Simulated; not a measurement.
MoF6 on a (100) slab of AlN (P6_3mc (No. 186)), 6 planes, outer planes AlN (top) and AlN (bottom), 1 a cell of 61.9 Å², relaxed and still whole (its atoms last):

```
CELL_PARAMETERS angstrom
6.21883 0.00000 0.00000
0.00000 9.95757 0.00000
0.00000 0.00000 27.96328
ATOMIC_POSITIONS crystal
Al 0.50000 0.99922 0.28609
Al 0.50000 0.49922 0.28609
Al 0.00000 0.99922 0.28609
Al 0.00000 0.49922 0.28609
N 0.50000 0.30828 0.28609
N 0.50000 0.80828 0.28609
N 0.00000 0.30828 0.28609
N 0.00000 0.80828 0.28609
Al 0.75000 0.24922 0.31819
Al 0.75000 0.74922 0.31819
Al 0.25000 0.24922 0.31819
Al 0.25000 0.74922 0.31819
N 0.75000 0.05828 0.31819
N 0.75000 0.55828 0.31819
N 0.25000 0.05828 0.31819
N 0.25000 0.55828 0.31819
Al 0.75000 0.99922 0.38239
Al 0.75000 0.49922 0.38239
Al 0.25000 0.99922 0.38239
Al 0.25000 0.49922 0.38239
N 0.75000 0.30828 0.38239
N 0.75000 0.80828 0.38239
N 0.25000 0.30828 0.38239
N 0.25000 0.80828 0.38239
Al 0.99998 0.24997 0.41452
Al 0.00000 0.74828 0.41292
Al 0.50000 0.24966 0.41424
Al 0.50000 0.74853 0.41288
N 0.99999 0.05885 0.41288
N 0.00000 0.55851 0.41329
N 0.50001 0.05862 0.41283
N 0.50000 0.55891 0.41310
Al 0.99995 0.00441 0.47971
Al 0.99996 0.50045 0.48084
Al 0.50001 0.00435 0.47971
Al 0.50000 0.50058 0.48031
N 0.99989 0.31053 0.47970
N 0.99997 0.81311 0.47856
N 0.49996 0.31056 0.47877
N 0.50000 0.81322 0.47849
Al 0.25068 0.24478 0.50779
Al 0.25016 0.73874 0.50116
Al 0.74916 0.24480 0.50784
Al 0.74980 0.73871 0.50117
N 0.24999 0.06298 0.50644
N 0.25035 0.56235 0.50762
N 0.74998 0.06299 0.50646
N 0.74961 0.56233 0.50764
Mo 0.49936 0.31390 0.62256
F 0.27043 0.29875 0.57063
F 0.71437 0.32532 0.66773
F 0.49930 0.12911 0.61985
F 0.49960 0.49324 0.60771
F 0.28395 0.32545 0.66763
F 0.72853 0.29862 0.57066
```

The calculation used an electronic-structure code, DFT PBE+D3(BJ), scalar-relativistic, plane waves, PAW. Cutoff 420 eV; k points 3×2×1 on the computed 55-atom cell (Γ-centred); Gaussian smearing, width 0.05 eV; no spin polarisation. The cell repeats along c with a dipole correction in the vacuum.

It binds with 2.00 eV a molecule against the clean slab and the free molecule (no zero-point or thermal terms); its shortest contact is F–Al 1.84 Å. Take first-order desorption with no barrier to adsorption, no reaction on the face and an assumed prefactor of 10^13 s⁻¹.

Task: How long does a molecule stay at 573 K?

Result: τ = ν⁻¹·exp(E/k_BT) with k_BT = 0.0494 eV: E/k_BT = 40.5, so τ ≈ 4×10^4 s. It outlasts a purge of seconds.

Task: Where does its peak lie in a desorption experiment heated at 2 K/s?

Result: The peak obeys E/(k_B·T_p²) = (ν/β)·exp(−E/k_BT_p). Solving gives T_p ≈ 718 K (E/k_BT_p = 32.3). An error of 0.1 eV in E moves it by about 36 K, and larger molecules have larger prefactors, which lowers it.

Task: Is this physisorption or chemisorption?

Result: The tightest contact, F–Al 1.84 Å, is 1.03 times the sum of covalent radii, and deformation and lateral interaction add up to +1.26 eV. This is chemisorption.

The clean reference is an ideal cut relaxed in this small cell. Real faces with dangling bonds reconstruct or are passivated, and a lower clean face would weaken the binding, shorten τ and lower T_p.

The molecule may also break up before it leaves, which wasn't tried.

Spin polarisation was left out, and a magnetic state may lie lower.

Wall-clock times, where recorded: PBE+D3(BJ) cell relaxation (4 atoms), 12 s on 2 threads; PBE+D3(BJ) single point (3 runs, 7 to 55 atoms), 8.9 to 99 s each on 4 threads; PBE+D3(BJ) relaxation (3 runs, 7 to 55 atoms), 21 s to 45 min each on 4 threads. They ran on various AMD EPYC, Arm Neoverse and Intel Xeon processors. Launch command of the longest: `dft run input.yaml --threads 4 --pin off --max-ram 10240MiB --backend cpu --events-out ev --progress --plain --runs-dir out`. The times give a sense of scale, and aren't a controlled comparison. The hosts were shared, and the program was a development build.
